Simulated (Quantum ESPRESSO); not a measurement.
# Ge2Mo under changes of volume

One of the cells (15.041 Å³/atom); the others are scaled copies at fixed shape and fractional positions:

```
Mo Ge
1.0
    -1.66010    1.66010    4.09319
     1.66010   -1.66010    4.09319
     1.66010    1.66010   -4.09319
Mo Ge
1 2
Direct
  0.00000 0.00000 0.00000
  0.33833 0.33833 0.00000
  0.66167 0.66167 0.00000
```

The cell comes from a database or a generator and needn't be the stable form of this composition.

* Program: Quantum ESPRESSO 7.5
* Functional: PBE
* Potentials or basis: SSSP 1.3 efficiency PBE
* Cutoff: 816 eV
* Density cutoff: 5987 eV
* k mesh: 11 × 11 × 11
* Occupations: fermi-dirac, width 0.05 eV
* Spin: no spin polarisation

```csv
volume (Å³/atom),energy over the lowest point (meV/atom),pressure (GPa),largest force (eV/Å)
14.138,58.21,16.5,0.300
14.439,?,?,?
14.740,13.82,7.4,0.161
15.041,3.50,3.6,0.099
15.341,0.00,0.2,0.041
15.642,2.58,-2.9,0.013
15.943,10.59,-5.6,0.064
```

**Question.** What does the run at 14.439 Å³/atom give?

**Answer.** Energy over the lowest point 31.75 meV/atom; pressure 11.7 GPa; largest force 0.228 eV/Å.

Worked out: A Birch-Murnaghan fit of order 3 (a polynomial in V^(-2/3)) to the other rows has its minimum at 15.36 Å³/atom with B0 = V·E''(V) = 164 GPa and B' = 4.7 at fixed shape and positions, which overstates the stiffness. It gives 31.75 meV/atom at 14.439 Å³/atom, against the run's 31.75, and -dE/dV = 11.7 GPa, against 11.7.

Energies are extrapolated to zero smearing.

Run times: 7 timed runs behind this (PBE single point; inputs of 3 atoms) took 3.9 to 4 min of wall time each (median 3.9 min), on 2 MPI ranks of Arm Neoverse N1. Launch command: `OMP_NUM_THREADS=1 mpirun -n 2 pw.x -nk 2 -in pw.in > pw.out`. The hosts were shared, so the times are rough.
